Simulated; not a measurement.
## Notes on NaSr$_{4}$B$_{3}$N$_{6}$

```
CELL_PARAMETERS angstrom
-3.76808 3.76808 3.76808
3.76808 -3.76808 3.76808
3.76808 3.76808 -3.76808
ATOMIC_POSITIONS crystal
B 0.00000 0.50000 0.50000
B 0.50000 0.00000 0.50000
B 0.50000 0.50000 0.00000
N 0.00000 0.32500 0.32500
N 0.32500 0.00000 0.32500
N 0.00000 0.67500 0.67500
N 0.67500 0.00000 0.67500
N 0.32500 0.32500 0.00000
N 0.67500 0.67500 0.00000
Na 0.00000 0.00000 0.00000
Sr 0.50000 0.50000 0.50000
Sr 0.50000 0.00000 0.00000
Sr 0.00000 0.00000 0.50000
Sr 0.00000 0.50000 0.00000
```

The numbers come from plane-wave PAW DFT: PBEsol, no spin polarisation, 420 eV, 5×5×5 Γ-centred k points, methfessel-paxton occupations (width 0.0157 eV). Nothing was relaxed.

Task: What is the band gap?

Result: The gap is 1.92 eV, indirect (the least direct gap found is 2.76 eV).

Task: Where is the largest force?

Result: The largest is on N5 (and as large on other atoms): 1.75 eV/Å, components (0.00, -1.75, 0.00). It makes 180° with the line to a nearest neighbour, B2 at 1.32 Å, pointing away from it.

Task: What does the stress say?

Result: The pressure is 1.0 GPa (compression positive), so with the atoms held at these fractions the cell would first expand; the forces are large, so a full relaxation may end otherwise.

Task: Which orbitals make up the band edges?

Result: Within 0.7 eV of the edges, the states project mainly on N p (91 %) below the gap and on Sr s (62 %) and N s (18 %) above it.

Task: Is it stable against the elements?

Result: -1.10 eV an atom against the elements' usual phases (free molecules for gases, crystals otherwise, with no correction for O₂ or N₂), so it is bound against them; other compounds may still compete. Relaxing would lower it.

Origin: a database entry at a rescaled volume. Caveats: atoms or cell far from equilibrium.

Run time, from a saved density: 110 s on 1 thread of Intel(R) Xeon(R) Platinum 8488C (Sapphire Rapids), with other jobs on the host, peak memory 0.77 GiB. The time holds forces, stress, Bader, DOS, bands, ELF.
